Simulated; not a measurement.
Input and command of a plane-wave DFT calculation:

```yaml
crystal:
  lattice:
    - [-5.5073398843, 5.5073398843, -5.5073398843]
    - [5.5073398843, -5.5073398843, -5.5073398843]
    - [-5.5073398843, -5.5073398843, 5.5073398843]
  atoms:
    - { symbol: Al, position: [0.4911840595, 0.2432351225, 0.2432351225] }
    - { symbol: Al, position: [0.2432351225, 0.2432351225, 0.4911840595] }
    - { symbol: Al, position: [-0.002051063, 0.2567648775, 0.75] }
    - { symbol: Al, position: [0.75, -0.002051063, 0.2567648775] }
    - { symbol: Al, position: [0.75, 0.2567648775, -0.002051063] }
    - { symbol: Al, position: [0.502051063, 0.0088159405, 0.502051063] }
    - { symbol: Al, position: [0.2567648775, -0.002051063, 0.75] }
    - { symbol: Al, position: [-0.002051063, 0.75, 0.2567648775] }
    - { symbol: Al, position: [0.9555236911, 0.9555236911, 0.9555236911] }
    - { symbol: Al, position: [0.75, 0.75, 0.5444763089] }
    - { symbol: Al, position: [0.5444763089, 0.75, 0.75] }
    - { symbol: Al, position: [0.2432351225, 0.4911840595, 0.2432351225] }
    - { symbol: Al, position: [0.2567648775, 0.75, -0.002051063] }
    - { symbol: Al, position: [0.0088159405, 0.502051063, 0.502051063] }
    - { symbol: Al, position: [0.75, 0.5444763089, 0.75] }
    - { symbol: Al, position: [0.502051063, 0.502051063, 0.0088159405] }
    - { symbol: P, position: [0.5, 0.0, 0.25] }
    - { symbol: P, position: [0.25, 0.0, 0.5] }
    - { symbol: P, position: [0.0145647088, 0.0145647088, 0.75] }
    - { symbol: P, position: [0.75, 0.75, 0.2635827065] }
    - { symbol: P, position: [0.75, 0.0145647088, 0.0145647088] }
    - { symbol: P, position: [0.4854352912, 0.75, 0.4854352912] }
    - { symbol: P, position: [0.2635827065, 0.75, 0.75] }
    - { symbol: P, position: [0.0, 0.5, 0.25] }
    - { symbol: P, position: [0.0145647088, 0.75, 0.0145647088] }
    - { symbol: P, position: [0.75, 0.4854352912, 0.4854352912] }
    - { symbol: P, position: [0.4854352912, 0.4854352912, 0.75] }
    - { symbol: P, position: [0.2364172935, 0.2364172935, 0.2364172935] }
    - { symbol: P, position: [0.25, 0.5, 0.0] }
    - { symbol: P, position: [0.0, 0.25, 0.5] }
    - { symbol: P, position: [0.75, 0.2635827065, 0.75] }
    - { symbol: P, position: [0.5, 0.25, 0.0] }
    - { symbol: O, position: [0.75, 0.75, 0.75] }
  host:
    lattice:
      - [0.0, 2.7536699422, 2.7536699422]
      - [2.7536699422, 0.0, 2.7536699422]
      - [2.7536699422, 2.7536699422, 0.0]
    atoms:
      - { symbol: Al, position: [0.0, 0.0, 0.0] }
      - { symbol: P, position: [0.75, 0.75, 0.75] }
total_charge: -2
basis:
  ecutwfc: 420
  xc_grid: 2
kpoints:
  mp_grid: { grid: [2, 2, 2], shift: [0.5, 0.5, 0.5] }
hamiltonian:
  xc: pbe
scf:
  occupations: { method: gaussian, width: 0.01 }
output:
  forces: true
  stress: false
  eigenvalues: true
  charged_corrections:
    defect_position: [0.75, 0.75, 0.75]
    epsilon: [[10.3826, 0.0, 0.0], [0.0, 10.3826, 0.0], [0.0, 0.0, 10.3826]]
  write_density: true
  write_potential: true
  elf: true
  volumetric_format: npy
relax:
  adjacent_minimum: "off"
  f_tol: 0.025
  max_steps: 45
```

```bash
dft run input.yaml --threads 4 --pin off --max-ram 6144MiB --backend cpu --events-out ev --progress --plain --runs-dir out
```

Processor: Arm Neoverse V1, 4 threads, on a host shared with other jobs.

Question: Estimate time, memory and problem size.

Answer: About 23 s on 4 threads of Arm Neoverse V1, with other jobs on the host, peak memory 1 GiB. It solves 101 bands at 2 k points (the mesh reduced by the symmetry that the task leaves, which can be less than the crystal's) with about 13067 plane waves, in 17 SCF iterations over 3 ionic steps.
